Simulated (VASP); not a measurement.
## InTe: relaxation of cell and atoms with PBEsol0

Crystal: InTe.

```
CELL_PARAMETERS angstrom
0.00000 3.08000 3.08000
3.08000 0.00000 3.08000
3.08000 3.08000 0.00000
ATOMIC_POSITIONS crystal
Te 0.50000 0.50000 0.50000
In 0.00000 0.00000 0.00000
```

- Program: VASP 6.6.1
- Task: relaxation of cell and atoms
- Functional: PBEsol0
- Potentials or basis: VASP PAW PBE potentials, release 64 (Te, In_d)
- Cutoff: 600 eV
- k mesh: 4 × 4 × 4
- Occupations: fermi-dirac, width 0.05 eV
- Spin: no spin polarisation
- Grid for exact exchange (PRECFOCK): Fast
- Exchange at q = 0: truncated
- Further INCAR settings: ALGO = Normal; EDIFF = 1e-06; IBRION = 2; EDIFFG = -0.01; NSW = 40; ISIF = 3

The relaxed volume is 28.38 Å³/atom. The relaxed cell is a = 4.314 Å, b = 4.314 Å, c = 4.314 Å, α = 60.00°, β = 60.00°, γ = 60.00°. The space group after relaxing (to 0.05 Å) is Fm-3m (No. 225). The energy gained by relaxing is 4.4 meV/atom. The ionic steps are 3, the pressure after relaxing is 0.0 GPa and the band gap on the k mesh is none (metal or under the smearing width).

The path:
```tsv
step	energy change (eV)	largest force (eV/Å)	pressure (GPa)	volume (Å³)
1	0.0000	0.0000	-1.73	58.44
2	-0.0062	0.0000	0.86	55.81
3	-0.0088	0.0000	-0.03	56.77
```

Final structure:
```
Te In
1.0
     0.00000    3.05035    3.05035
     3.05035    0.00000    3.05035
     3.05035    3.05035    0.00000
Te In
1 1
Cartesian
  3.0504 3.0504 3.0504
  0.0000 0.0000 0.0000
```

Levels at points of the mesh, in eV from the Fermi level:
| k point | band 5 | band 6 | band 7 | band 8 | band 9 | band 10 | band 11 | band 12 | band 13 |
| --- | --- | --- | --- | --- | --- | --- | --- | --- | --- |
| (0.00, 0.00, 0.00) | -16.35 | -13.97 | -1.62 | -1.62 | -1.62 | -1.52 | 7.15 | 7.17 | 7.21 |
| (0.50, 0.00, 0.00) | -16.32 | -12.54 | -7.78 | -1.32 | -1.32 | 2.42 | 3.28 | 3.28 | 3.76 |
| (0.50, 0.50, 0.00) | -16.30 | -11.79 | -5.90 | -4.06 | -3.56 | -3.56 | 4.02 | 9.07 | 9.07 |

Run time: 13 min on 1 thread of Intel(R) Xeon(R) Platinum 8375C CPU @ 2.90GHz (Ice Lake) (shared host), peak memory 0.21 GiB.

Caveat: the k mesh is coarse (spacing up to 0.44 Å⁻¹), so the values aren't converged, least of all with exact exchange; the PAW data sets were made with another functional, which shifts forces and pressure a little. The run has no spin-orbit coupling, so splittings on Te are missing.
